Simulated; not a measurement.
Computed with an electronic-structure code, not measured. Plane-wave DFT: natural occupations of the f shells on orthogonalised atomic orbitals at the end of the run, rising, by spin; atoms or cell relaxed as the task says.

```
cell
1.0
     3.7742   -6.5371    0.0000
    -3.7742   -6.5371    0.0000
     0.0000   -4.3581   -6.2730
Tb Y O F
1 7 8 8
Direct
  0.2413 0.2413 0.7762
  0.7413 0.2413 0.7762
  0.2413 0.7413 0.7762
  0.7413 0.7413 0.7762
  0.7587 0.7587 0.2238
  0.2587 0.7587 0.2238
  0.7587 0.2587 0.2238
  0.2587 0.2587 0.2238
  0.1215 0.1215 0.1354
  0.6215 0.1215 0.1354
  0.1215 0.6215 0.1354
  0.6215 0.6215 0.1354
  0.8785 0.8785 0.8646
  0.3785 0.8785 0.8646
  0.8785 0.3785 0.8646
  0.3785 0.3785 0.8646
  0.6301 0.6301 0.6096
  0.1301 0.6301 0.6096
  0.6301 0.1301 0.6096
  0.1301 0.1301 0.6096
  0.3699 0.3699 0.3904
  0.8699 0.3699 0.3904
  0.3699 0.8699 0.3904
  0.8699 0.8699 0.3904
```

Starting moments (μB): Tb 6; others 0.

| quantity | value |
| --- | --- |
| cell charge | 0 e |
| spin | collinear |
| scf start | searched state |
| lower state search | off |
| functional | PBEsol |
| wave cutoff | 420 eV |
| k mesh | 2, 2, 2 |
| k shift | 0, 0, 0 mesh steps |
| gaussian smearing | 0.02 eV |
| task | relax atoms |

| hubbard element | hubbard shell | hubbard u eff (eV) |
| --- | --- | --- |
| Tb | f | 5 |

How are the f shells occupied at the end?



```json
{"shell atom": "1", "shell element": "Tb", "shell spin": "up", "shell occupation 1 (e)": "1", "shell occupation 2 (e)": "1", "shell occupation 3 (e)": "1", "shell occupation 4 (e)": "1", "shell occupation 5 (e)": "1", "shell occupation 6 (e)": "1", "shell occupation 7 (e)": "1"}
{"shell atom": "1", "shell element": "Tb", "shell spin": "down", "shell occupation 1 (e)": "0.01", "shell occupation 2 (e)": "0.01", "shell occupation 3 (e)": "0.01", "shell occupation 4 (e)": "0.01", "shell occupation 5 (e)": "0.01", "shell occupation 6 (e)": "0.03", "shell occupation 7 (e)": "1"}
```

Caveats: open f or d shells may hold a state above the lowest; the supercell is small; a known weakness of the program can leave open 4f or 5f shells on a higher state.

Run times: 5 timed runs behind this took 1.6 to 56 s of wall time each (median 17 s), on 8 threads of Arm Neoverse V2. For example: PBEsol single point (24 atoms), 1.6 s; PBEsol cell relaxation (6 atoms), 17 s; PBEsol phonon run, 53 s; PBEsol+U relaxation (24 atoms), 56 s. Launch command: `dft run input.yaml --threads 8 --pin off --max-ram 16384MiB --backend cpu --events-out ev --progress --plain --runs-dir out`. Each time covers all that its run computed. The hosts were shared with other jobs. The program was a development build.
